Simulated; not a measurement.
Crystal: Zn.

```
CELL_PARAMETERS angstrom
-1.56904 1.56904 1.56904
1.56904 -1.56904 1.56904
1.56904 1.56904 -1.56904
ATOMIC_POSITIONS crystal
Zn 0.00000 0.00000 0.00000
```

This isn't the form of Zn at room conditions, which is hcp.

```yaml
Program: an electronic-structure code
Task: relaxation of cell and atoms
Functional: HF
Potentials_or_basis: built-in PAW
Cutoff: "420 eV (not typed: the program's choice for these potentials)"
k_mesh: 6 × 6 × 6
Occupations: fermi-dirac, width 0.05 eV
Spin: no spin polarisation
```

At the start: volume 15.45 Å³/atom.

How do energy, volume and symmetry change on relaxing?

It ends after 7 steps and the volume is 18.35 Å³/atom (+18.7 %); space group Im-3m (No. 229, to 0.05 Å).

Step by step:
```tsv
step	energy change (eV)	largest force (eV/Å)	volume (Å³)
1	0.0000	0.0000	15.45
2	-0.0844	0.0000	17.56
3	-0.0886	0.0000	18.17
4	-0.0885	0.0000	18.39
5	-0.0958	0.0000	18.39
6	-0.0959	0.0000	18.35
7	-0.0959	0.0000	18.35
```

Final structure:
```cif
data_structure
_symmetry_space_group_name_H-M 'P 1'
_symmetry_Int_Tables_number 1
_cell_length_a 2.8778
_cell_length_b 2.8778
_cell_length_c 2.8778
_cell_angle_alpha 109.471
_cell_angle_beta 109.471
_cell_angle_gamma 109.471
_cell_volume 18.35
loop_
_atom_site_label
_atom_site_type_symbol
_atom_site_fract_x
_atom_site_fract_y
_atom_site_fract_z
_atom_site_occupancy
Zn1 Zn 0.00000 0.00000 0.00000 1
```

Caveat: the k mesh is coarse (spacing up to 0.47 Å⁻¹), so the values aren't converged, least of all with exact exchange; the volume moved by over 15 %; the plane-wave basis is chosen anew once the cell has moved, so the energies of steps on either side of that aren't comparable; the pressure holds a Pulay correction of +0.4 GPa for the finite cutoff; the PAW data sets come from PBE, with cores solved anew for the run's functional, which leaves a small shift of forces and pressure.

A run of the HF cell relaxation behind this took 50 s of wall time on 2 threads of Intel Xeon Platinum 8223CL (Skylake/Cascade Lake), with a peak memory of 0.66 GiB. Launch command: `dft run input.yaml --threads 2 --pin off --max-ram 5632MiB --backend cpu --events-out ev --progress --plain --runs-dir out`. The host was shared with other jobs. The program was a development build.
